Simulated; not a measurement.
# ZrC (Fm-3m): notebook

Aim: see how the results for ZrC move with the level of theory and the settings. Levels: LDA+U, PBEsol. Tasks: projected density of states, band structure.

Program: an electronic-structure code. These are calculated values, not measurements. Logs are shortened: lines on timing, memory, paths and dates and some standing lists are left out, and cuts for length are marked.

### 1 The structure

Symmetry: Fm-3m, No. 225, cubic system. The conventional cell has a = 4.730 Å, b = 4.730 Å, c = 4.730 Å, α = 90.00°, β = 90.00°, γ = 90.00°. Zr (site symmetry m-3m) is surrounded by 6 C at 2.37 Å. C (site symmetry m-3m) is surrounded by 6 Zr at 2.37 Å.

### 2 Projected density of states, LDA+U

input.yaml

```yaml
crystal:
  lattice:
    - [0.0, 2.365, 2.365]
    - [2.365, 0.0, 2.365]
    - [2.365, 2.365, 0.0]
  atoms:
    - { symbol: Zr, position: [0.5, 0.5, 0.5] }
    - { symbol: C, position: [0.0, 0.0, 0.0] }
hamiltonian:
  xc: lda
  pseudopotentials: { kind: paw }
  hubbard: { sites: [{ species: Zr, l: d, u_eff: 5.0 }] }
kpoints:
  mp_grid: { grid: [10, 10, 10] }
scf:
  occupations: { method: fermi_dirac, width: 0.05 }
  n_extra_bands: 6
output:
  forces: true
  stress: true
  eigenvalues: true
  dos: { projected: true, de: 0.05, nscf_kmesh: { grid: [15, 15, 15] } }
  write_density: true
  write_potential: true
  elf: true
  volumetric_format: npy
```

Potentials or basis: built-in PAW.

Run with:

```console
$ dft run input.yaml --threads 2 --pin off --max-ram 5632MiB --backend cpu --events-out ev --progress --plain --runs-dir out
```

Log:

```text
Warning: RAYON_NUM_THREADS=2 ignored (pool sized by the plan → 2); use --threads N
Zr: projections on atomic orbitals take those of the free atom [Ar 3d10] 4s2 4p6 4d2 5s2, of charge +0.00 (hamiltonian.pseudopotentials.projection_atoms); the dataset's partial waves leave at most 4.4e-6 of an orbital's norm unspanned inside its sphere
C: projections on atomic orbitals take those of the free atom [He] 2s2 2p2, of charge +0.00 (hamiltonian.pseudopotentials.projection_atoms); the dataset's partial waves leave at most 3.7e-9 of an orbital's norm unspanned inside its sphere
scf.n_extra_bands = 6 over 8 filled bands (N_el = 16.0): the run solves 14 bands
Engine: dft, aarch64-unknown-linux-gnu
Pseudopotentials: kind: paw
Pseudopotential: Zr, paw, valence charge 12, recommended cutoff 420 eV (normal), Zr.paw
Pseudopotential: C, paw, valence charge 4, recommended cutoff 420 eV (normal), C.paw
Functional definition: SPW92
  exchange = slater_x
  correlation = pw_c
Crystal: 2 atoms, lattice volume = 26.456 Å³
Basis set: ecut = 420 eV, 531 PW (Γ)
Bands: 14, of which v1, the nominal top of the filled ones, is band 8 counted from 1 (7 counted from 0)
Symmetry: 48 space group operations
Space group: Fm-3m (ITA 225), of the structure as read, at distance tolerance 3.0e-5 Å
k-points: 47 of 1000
Non-local potential: Zr, projectors of the file, l = 0: 3, l = 1: 2, l = 2: 2, l = 3: 2
Non-local potential: C, projectors of the file, l = 0: 2, l = 1: 2, l = 2: 1
PAW form: soft (Blöchl's): semilocal exchange-correlation on the pseudo side does not see the compensation charge
PAW frozen core: Zr, regenerated for the run's functional, and the local potential with it (the file was generated under x = pbe(κ = 0.804, μ = 0.2195149727645171), c = pbe(β = 0.06672455060314922))
PAW frozen core: C, regenerated for the run's functional, and the local potential with it (the file was generated under x = pbe(κ = 0.804, μ = 0.2195149727645171), c = pbe(β = 0.06672455060314922))
PAW one-centre angular grid: Zr, 590 points (default); XC on 64 Gauss nodes
PAW one-centre angular grid: C, 110 points (default); XC on 64 Gauss nodes
Initial density: superposition of atomic densities (chi_scale 0.1, normalization cell, long waves kept (reshape's long-wave potential 0.00 eV rms))
Initial wavefunctions: pseudopotential atomic-orbital guess
Functional: x = slater, c = lda
SCF iter   1: F=—  HF=-4318.721058 eV  |F-HF|=—  |Δ(HF+E_count)|=         —  Δρ=1.26e-1  dr2=6.55e0  ethr=3.10e-3  ⟨swp⟩=5.0  Hψ=3184  notcnv=0
preconditioner: auto → none  [metal: Δε(μ)=0.048 eV  Ē_g=20.290 eV  σ=0.050 eV  W_gap=0.23  n_scr=8 (ndim 8)  ℏωp=27.0 eV  f_vac=0.000  D(μ)=0.06/eV (n_scr^D=0)  sad-step TF]
SCF iter   2: F=—  HF=-4317.336595 eV  |F-HF|=—  |Δ(HF+E_count)|=    1.38e0  Δρ=3.56e-2  dr2=3.57e-1  ethr=3.10e-3  ⟨swp⟩=2.0  Hψ=1444  notcnv=0  defer=61
SCF iter   3: F=—  HF=-4317.358813 eV  |F-HF|=—  |Δ(HF+E_count)|=   2.22e-2  Δρ=1.59e-2  dr2=3.86e-2  ethr=2.23e-3  ⟨swp⟩=2.1  Hψ=952  notcnv=0  defer=61
SCF iter   4: F=—  HF=-4317.389160 eV  |F-HF|=—  |Δ(HF+E_count)|=   3.03e-2  Δρ=4.53e-3  dr2=3.69e-3  ethr=2.41e-4  ⟨swp⟩=2.5  Hψ=1163  notcnv=0  defer=61
SCF iter   5: F=—  HF=-4317.389031 eV  |F-HF|=—  |Δ(HF+E_count)|=   1.28e-4  Δρ=5.39e-4  dr2=5.21e-5  ethr=2.30e-5  ⟨swp⟩=2.3  Hψ=1087  notcnv=0  defer=61
SCF iter   6: F=—  HF=-4317.389077 eV  |F-HF|=—  |Δ(HF+E_count)|=   4.57e-5  Δρ=1.72e-4  dr2=1.02e-5  ethr=3.26e-7  ⟨swp⟩=2.5  Hψ=988  notcnv=0  defer=61
SCF iter   7: F=-4317.389078 eV  HF=-4317.389078 eV  |F-HF|=1.22e-8  |Δ(HF+E_count)|=   7.48e-7  Δρ=1.40e-5  dr2=2.71e-8  ethr=6.25e-10  ⟨swp⟩=12.2  Hψ=4366  notcnv=0
SCF 1 converged in 7 iterations: F = -4317.389078 eV  dr2 = 2.71e-8
NSCF: frozen V_eff on 120 k-points
SCF converged after 7 iterations
Free energy (F): -4317.389078 eV
Harris-Foulkes:  -4317.389078 eV  (|F-HF|=1.22e-8)
Internal energy: -4317.388354 eV  (E = F + TS)
E sigma→0 (E₀):  -4317.388716 eV
Entropy (-TS):   -0.000724 eV (-0.362 meV/atom)
Fermi energy:    14.967148 eV
--- Per-component energies (eV) ---
  E_band       = -55.622757
  E_kinetic    = 422.507332
  E_local      = -608.695054  (includes V_loc(G=0)·N_el)
  E_nonlocal   = 108.470533
  E_hartree    = 180.127788
  E_xc         = -209.721401
  E_vxc        = -251.896668  (∫ρ·V_xc dr)
  E_hubbard    = 4.680867  (on-site DFT+U / exact-exchange correction)
  E_vhub       = 2.832855  (the Hubbard potential's part of the band-sum identity)
  E_paw        = -2939.327865  (= ΣΔE_a)
  E_vpaw       = -89.098752  (= ΣTr[D̂ρ^β])
  E_aug_tail   = 0.000040  (compensation charges beyond the density's cutoff)
  E_ewald      = -1275.863827
  E_core_change = 0.433233  (= ΣΔE_core)
  E_smearing   = -0.000724  (= −TS)
  E_closure    = 0.000000  (closes the sum)
  Σ components = -4317.389078   (vs F -4317.389078, Δ=0.00e0)
--- Forces (eV/Å), atoms counted from 1 ---
  atom   1  Zr     0.00000000    -0.00000000     0.00000000
  atom   2  C     -0.00000000     0.00000000    -0.00000000
  max |Σ_I F_I| component: 1.79e-29 eV/Å
--- Stress (GPa, compression-positive) ---
       -5.089664      -0.000000       0.000000
       -0.000000      -5.089664       0.000000
        0.000000      -0.000000      -5.089664
  P = ⅓ Tr σ = -5.0897 GPa (-50.897 kbar)
--- Band table (eV; the first three rows and the last of 47) ---
  k-point 0: bands = ["-34.1989", "-11.9350", "-11.9350", "-11.9350", "3.4814", "15.7149", "15.7149", "15.7149", "16.5889", "16.5889", "16.5889", "17.5383", "17.5383", "21.6839"]
  k-point 1: bands = ["-34.1899", "-12.0126", "-11.9420", "-11.9420", "3.7062", "14.6688", "14.8066", "14.8066", "16.8736", "16.8736", "17.1182", "18.6131", "18.6131", "22.1677"]
  k-point 2: bands = ["-34.1629", "-12.2117", "-11.9604", "-11.9604", "4.3338", "13.0994", "13.6532", "13.6532", "17.4964", "17.4964", "17.6025", "20.4329", "20.4329", "23.1502"]
  k-point 46: bands = ["-34.0750", "-12.4541", "-12.3287", "-12.2036", "5.6610", "12.3579", "12.5553", "12.7701", "17.5070", "19.2787", "20.9461", "21.0425", "21.7776", "26.9505"]
Occupation matrices written to <dir>
```

Run time: 1.9 s. Hardware: 2 threads of Arm Neoverse V2, shared host; peak memory 0.31 GiB.

What came out:

| Quantity | Value |
| --- | --- |
| Free energy | -4317.3891 eV |
| Pressure | -5.1 GPa |
| Band gap on the k mesh | none (metal or under the smearing width) |
| Density of states at the Fermi level | 0.20 states/eV per cell |

States per cell in windows of 1 eV (zero at the Fermi level; states under -8 eV left out):
```
from (eV)  total  Zr 4d  C 2p  C 2s  Zr 5s  Zr 4p  Zr 4s
     -8.0   0.00   0.00  0.00  0.00   0.00   0.00   0.00
     -7.0   0.00   0.00  0.00  0.00   0.00   0.00   0.00
     -6.0   0.03   0.01  0.01  0.00   0.00   0.00   0.00
     -5.0   0.62   0.20  0.31  0.02   0.07   0.01   0.01
     -4.0   0.99   0.28  0.56  0.02   0.09   0.02   0.01
     -3.0   2.75   1.04  1.57  0.03   0.01   0.06   0.00
     -2.0   1.24   0.51  0.68  0.01   0.00   0.02   0.00
     -1.0   0.39   0.11  0.26  0.00   0.00   0.01   0.00
      0.0   0.27   0.15  0.11  0.00   0.00   0.00   0.00
      1.0   0.54   0.39  0.12  0.01   0.00   0.00   0.00
      2.0   0.83   0.64  0.14  0.01   0.01   0.00   0.00
      3.0   1.19   0.96  0.15  0.02   0.02   0.00   0.00
      4.0   2.01   1.67  0.23  0.04   0.03   0.00   0.00
      5.0   2.22   1.76  0.31  0.05   0.05   0.00   0.00
      6.0   1.02   0.52  0.20  0.13   0.06   0.00   0.00
      7.0   1.40   0.58  0.26  0.24   0.10   0.00   0.00
```

Eigenvalues of the final occupation matrices:
| site | spin | trace | eigenvalues |
| --- | --- | --- | --- |
| site 1 | 1 | 1.31 | 0.20 0.20 0.20 0.35 0.35 |

Caveat: U without spin polarisation on a metal has little footing; the PAW data sets come from PBE, with cores solved anew for the run's functional, which leaves a small shift of forces and pressure; the U is typed as a test and isn't derived for this compound; the density of states is complete only up to the lowest level of the last band computed.

### 3 Projected density of states, LDA+U

Edit input.yaml of step 2 so:

```diff
@@ -11,3 +11,3 @@
   pseudopotentials: { kind: paw }
-  hubbard: { sites: [{ species: Zr, l: d, u_eff: 5.0 }] }
+  hubbard: { sites: [{ species: Zr, l: d, u_eff: 6.0 }] }
 kpoints:
@@ -22,5 +22 @@
   dos: { projected: true, de: 0.05, nscf_kmesh: { grid: [15, 15, 15] } }
-  write_density: true
-  write_potential: true
-  elf: true
-  volumetric_format: npy
```

Potentials or basis: built-in PAW.

Run with:

```console
$ dft run input.yaml --threads 2 --pin off --max-ram 5632MiB --backend cpu --events-out ev --progress --plain --runs-dir out
```

Log:

```text
Warning: RAYON_NUM_THREADS=2 ignored (pool sized by the plan → 2); use --threads N
Zr: projections on atomic orbitals take those of the free atom [Ar 3d10] 4s2 4p6 4d2 5s2, of charge +0.00 (hamiltonian.pseudopotentials.projection_atoms); the dataset's partial waves leave at most 4.4e-6 of an orbital's norm unspanned inside its sphere
C: projections on atomic orbitals take those of the free atom [He] 2s2 2p2, of charge +0.00 (hamiltonian.pseudopotentials.projection_atoms); the dataset's partial waves leave at most 3.7e-9 of an orbital's norm unspanned inside its sphere
scf.n_extra_bands = 6 over 8 filled bands (N_el = 16.0): the run solves 14 bands
Engine: dft, aarch64-unknown-linux-gnu
Pseudopotentials: kind: paw
Pseudopotential: Zr, paw, valence charge 12, recommended cutoff 420 eV (normal), Zr.paw
Pseudopotential: C, paw, valence charge 4, recommended cutoff 420 eV (normal), C.paw
Functional definition: SPW92
  exchange = slater_x
  correlation = pw_c
Crystal: 2 atoms, lattice volume = 26.456 Å³
Basis set: ecut = 420 eV, 531 PW (Γ)
Bands: 14, of which v1, the nominal top of the filled ones, is band 8 counted from 1 (7 counted from 0)
Symmetry: 48 space group operations
Space group: Fm-3m (ITA 225), of the structure as read, at distance tolerance 3.0e-5 Å
k-points: 47 of 1000
Non-local potential: Zr, projectors of the file, l = 0: 3, l = 1: 2, l = 2: 2, l = 3: 2
Non-local potential: C, projectors of the file, l = 0: 2, l = 1: 2, l = 2: 1
PAW form: soft (Blöchl's): semilocal exchange-correlation on the pseudo side does not see the compensation charge
PAW frozen core: Zr, regenerated for the run's functional, and the local potential with it (the file was generated under x = pbe(κ = 0.804, μ = 0.2195149727645171), c = pbe(β = 0.06672455060314922))
PAW frozen core: C, regenerated for the run's functional, and the local potential with it (the file was generated under x = pbe(κ = 0.804, μ = 0.2195149727645171), c = pbe(β = 0.06672455060314922))
PAW one-centre angular grid: Zr, 590 points (default); XC on 64 Gauss nodes
PAW one-centre angular grid: C, 110 points (default); XC on 64 Gauss nodes
Initial density: superposition of atomic densities (chi_scale 0.1, normalization cell, long waves kept (reshape's long-wave potential 0.00 eV rms))
Initial wavefunctions: pseudopotential atomic-orbital guess
Functional: x = slater, c = lda
SCF iter   1: F=—  HF=-4317.986397 eV  |F-HF|=—  |Δ(HF+E_count)|=         —  Δρ=1.34e-1  dr2=7.33e0  ethr=3.10e-3  ⟨swp⟩=5.0  Hψ=3184  notcnv=0
preconditioner: auto → none  [insulator: Δε(μ)=0.345 eV  Ē_g=20.451 eV  σ=0.050 eV  W_gap=0.94  n_scr=8 (ndim 8)  ℏωp=27.0 eV  f_vac=0.000  D(μ)=0.01/eV (n_scr^D=0)  ε∞_Penn≈2.7]
SCF iter   2: F=—  HF=-4317.266480 eV  |F-HF|=—  |Δ(HF+E_count)|=   7.20e-1  Δρ=1.11e-1  dr2=4.12e0  ethr=3.10e-3  ⟨swp⟩=3.0  Hψ=1790  notcnv=0  defer=61
SCF iter   3: F=—  HF=-4316.384410 eV  |F-HF|=—  |Δ(HF+E_count)|=   8.82e-1  Δρ=2.08e-2  dr2=5.11e-2  ethr=3.10e-3  ⟨swp⟩=2.6  Hψ=1366  notcnv=0  defer=61
SCF iter   4: F=—  HF=-4316.470882 eV  |F-HF|=—  |Δ(HF+E_count)|=   8.65e-2  Δρ=9.35e-3  dr2=2.08e-2  ethr=3.19e-4  ⟨swp⟩=2.3  Hψ=1170  notcnv=0  defer=61
SCF iter   5: F=—  HF=-4316.463579 eV  |F-HF|=—  |Δ(HF+E_count)|=   7.30e-3  Δρ=4.74e-3  dr2=4.58e-3  ethr=1.30e-4  ⟨swp⟩=2.6  Hψ=1164  notcnv=0  defer=61
SCF iter   6: F=—  HF=-4316.462181 eV  |F-HF|=—  |Δ(HF+E_count)|=   1.40e-3  Δρ=1.74e-3  dr2=6.10e-4  ethr=2.86e-5  ⟨swp⟩=2.0  Hψ=1141  notcnv=0  defer=61
SCF iter   7: F=—  HF=-4316.461993 eV  |F-HF|=—  |Δ(HF+E_count)|=   1.89e-4  Δρ=7.92e-4  dr2=1.48e-4  ethr=3.81e-6  ⟨swp⟩=2.0  Hψ=782  notcnv=0  defer=61
SCF iter   8: F=—  HF=-4316.461938 eV  |F-HF|=—  |Δ(HF+E_count)|=   5.44e-5  Δρ=7.19e-5  dr2=1.25e-6  ethr=9.26e-7  ⟨swp⟩=2.5  Hψ=913  notcnv=0  defer=61
SCF iter   9: F=—  HF=-4316.461941 eV  |F-HF|=—  |Δ(HF+E_count)|=   2.23e-6  Δρ=4.62e-6  dr2=3.53e-9  ethr=6.25e-10  ⟨swp⟩=8.0  Hψ=3217  notcnv=0
SCF iter  10: F=-4316.461941 eV  HF=-4316.461941 eV  |F-HF|=4.37e-11  |Δ(HF+E_count)|=  7.59e-10  Δρ=4.22e-7  dr2=5.18e-11  ethr=2.21e-11  ⟨swp⟩=1.3  Hψ=1782  notcnv=0
SCF 1 converged in 10 iterations: F = -4316.461941 eV  dr2 = 5.18e-11
NSCF: frozen V_eff on 120 k-points
SCF converged after 10 iterations
Free energy (F): -4316.461941 eV
Harris-Foulkes:  -4316.461941 eV  (|F-HF|=4.37e-11)
Internal energy: -4316.461397 eV  (E = F + TS)
E sigma→0 (E₀):  -4316.461669 eV
Entropy (-TS):   -0.000543 eV (-0.272 meV/atom)
Fermi energy:    15.120697 eV
--- Per-component energies (eV) ---
  E_band       = -55.230173
  E_kinetic    = 422.846435
  E_local      = -608.463434  (includes V_loc(G=0)·N_el)
  E_nonlocal   = 108.259702
  E_hartree    = 179.933750
  E_xc         = -209.827869
  E_vxc        = -252.030939  (∫ρ·V_xc dr)
  E_hubbard    = 5.506854  (on-site DFT+U / exact-exchange correction)
  E_vhub       = 3.345560  (the Hubbard potential's part of the band-sum identity)
  E_paw        = -2939.286281  (= ΣΔE_a)
  E_vpaw       = -89.055085  (= ΣTr[D̂ρ^β])
  E_aug_tail   = 0.000040  (compensation charges beyond the density's cutoff)
  E_ewald      = -1275.863827
  E_core_change = 0.433233  (= ΣΔE_core)
  E_smearing   = -0.000543  (= −TS)
  E_closure    = 0.000000  (closes the sum)
  Σ components = -4316.461941   (vs F -4316.461941, Δ=0.00e0)
--- Forces (eV/Å), atoms counted from 1 ---
  atom   1  Zr     0.00000000    -0.00000000    -0.00000000
  atom   2  C     -0.00000000     0.00000000    -0.00000000
  max |Σ_I F_I| component: 3.46e-29 eV/Å
--- Stress (GPa, compression-positive) ---
       -3.214187       0.000000       0.000000
       -0.000000      -3.214187      -0.000000
       -0.000000       0.000000      -3.214187
  P = ⅓ Tr σ = -3.2142 GPa (-32.142 kbar)
--- Band table (eV; the first three rows and the last of 47) ---
  k-point 0: bands = ["-34.2901", "-12.0189", "-12.0189", "-12.0189", "3.5498", "15.8255", "15.8255", "15.8255", "16.9088", "16.9088", "16.9088", "17.6300", "17.6300", "21.7428"]
  k-point 1: bands = ["-34.2810", "-12.0955", "-12.0258", "-12.0258", "3.7752", "14.8297", "14.9290", "14.9290", "17.1756", "17.1756", "17.3795", "18.7100", "18.7100", "22.2325"]
  k-point 2: bands = ["-34.2532", "-12.2924", "-12.0441", "-12.0441", "4.4065", "13.2671", "13.7797", "13.7797", "17.7915", "17.7915", "17.8360", "20.5292", "20.5292", "23.2259"]
  k-point 46: bands = ["-34.1667", "-12.5311", "-12.4070", "-12.2839", "5.8023", "12.4548", "12.6836", "12.9481", "17.7334", "19.5334", "21.0962", "21.2431", "21.8211", "26.9701"]
Occupation matrices written to <dir>
```

pdos.tsv:

```text
# format = dft-pdos/7
# projection_atom_Zr: [Ar 3d10] 4s2 4p6 4d2 5s2
# projection_atom_C: [He] 2s2 2p2
[... 3802 lines left out ...]
-49.751789	0.000000e0	0.000000e0	0.000000e0	0.000000e0	0.000000e0	0.000000e0
-49.701789	0.000000e0	0.000000e0	0.000000e0	0.000000e0	0.000000e0	0.000000e0
[... 919 lines left out ...]
-3.701789	3.717093e-1	9.480996e-2	6.069645e-2	6.069645e-2	9.480996e-2	6.069645e-2
-3.651789	3.220850e-1	7.640598e-2	5.642436e-2	5.642436e-2	7.640598e-2	5.642436e-2
-3.601789	2.946303e-1	6.800042e-2	5.287647e-2	5.287647e-2	6.8
```

Wall time 2 s (2 threads of Arm Neoverse V2, shared host); peak memory 0.28 GiB.

Results:

* Free energy: -4316.4619 eV
* Pressure: -3.2 GPa
* Band gap on the k mesh: none (metal or under the smearing width)
* Density of states at the Fermi level: 0.18 states/eV per cell

Levels at points of the mesh, in eV from the Fermi level:
| k point | band 4 | band 5 | band 6 | band 7 | band 8 | band 9 | band 10 | band 11 | band 12 | band 13 |
| --- | --- | --- | --- | --- | --- | --- | --- | --- | --- | --- |
| (0.00, 0.00, 0.00) | -27.14 | -11.57 | 0.70 | 0.70 | 0.70 | 1.79 | 1.79 | 1.79 | 2.51 | 2.51 |
| (0.00, 0.00, -0.50) | -27.21 | -8.37 | -5.24 | -2.95 | -2.95 | 4.94 | 4.94 | 5.40 | 5.65 | 9.61 |
| (0.00, -0.50, -0.50) | -27.40 | -9.88 | -2.63 | -0.92 | -0.29 | -0.29 | 4.08 | 6.11 | 6.11 | 7.30 |

States per cell in windows of 1 eV (zero at the Fermi level; states under -8 eV left out):
| from (eV) | total | Zr 4d | C 2p | C 2s | Zr 5s | Zr 4p | Zr 4s |
| --- | --- | --- | --- | --- | --- | --- | --- |
| -8.0 | 0.00 | 0.00 | 0.00 | 0.00 | 0.00 | 0.00 | 0.00 |
| -7.0 | 0.00 | 0.00 | 0.00 | 0.00 | 0.00 | 0.00 | 0.00 |
| -6.0 | 0.02 | 0.01 | 0.01 | 0.00 | 0.00 | 0.00 | 0.00 |
| -5.0 | 0.60 | 0.19 | 0.30 | 0.02 | 0.07 | 0.01 | 0.01 |
| -4.0 | 1.01 | 0.28 | 0.58 | 0.02 | 0.09 | 0.02 | 0.01 |
| -3.0 | 2.67 | 0.99 | 1.54 | 0.03 | 0.01 | 0.05 | 0.00 |
| -2.0 | 1.29 | 0.51 | 0.73 | 0.01 | 0.00 | 0.02 | 0.00 |
| -1.0 | 0.41 | 0.12 | 0.27 | 0.00 | 0.00 | 0.01 | 0.00 |
| 0.0 | 0.23 | 0.13 | 0.10 | 0.00 | 0.00 | 0.00 | 0.00 |
| 1.0 | 0.48 | 0.35 | 0.11 | 0.01 | 0.00 | 0.00 | 0.00 |
| 2.0 | 0.79 | 0.62 | 0.13 | 0.01 | 0.01 | 0.00 | 0.00 |
| 3.0 | 1.16 | 0.94 | 0.14 | 0.02 | 0.02 | 0.00 | 0.00 |
| 4.0 | 1.89 | 1.58 | 0.20 | 0.04 | 0.03 | 0.00 | 0.00 |
| 5.0 | 2.27 | 1.79 | 0.32 | 0.06 | 0.06 | 0.00 | 0.00 |
| 6.0 | 1.31 | 0.77 | 0.22 | 0.14 | 0.06 | 0.00 | 0.00 |
| 7.0 | 1.39 | 0.57 | 0.26 | 0.23 | 0.10 | 0.00 | 0.00 |

Eigenvalues of the final occupation matrices:
```
  site  spin  trace               eigenvalues
site 1     1   1.28  0.19 0.19 0.19 0.36 0.36
```

Caveat: U without spin polarisation on a metal has little footing; the PAW data sets come from PBE, with cores solved anew for the run's functional, which leaves a small shift of forces and pressure; the U is typed as a test and isn't derived for this compound; the density of states is complete only up to the lowest level of the last band computed.

(Part 1 of 2 ends here.)
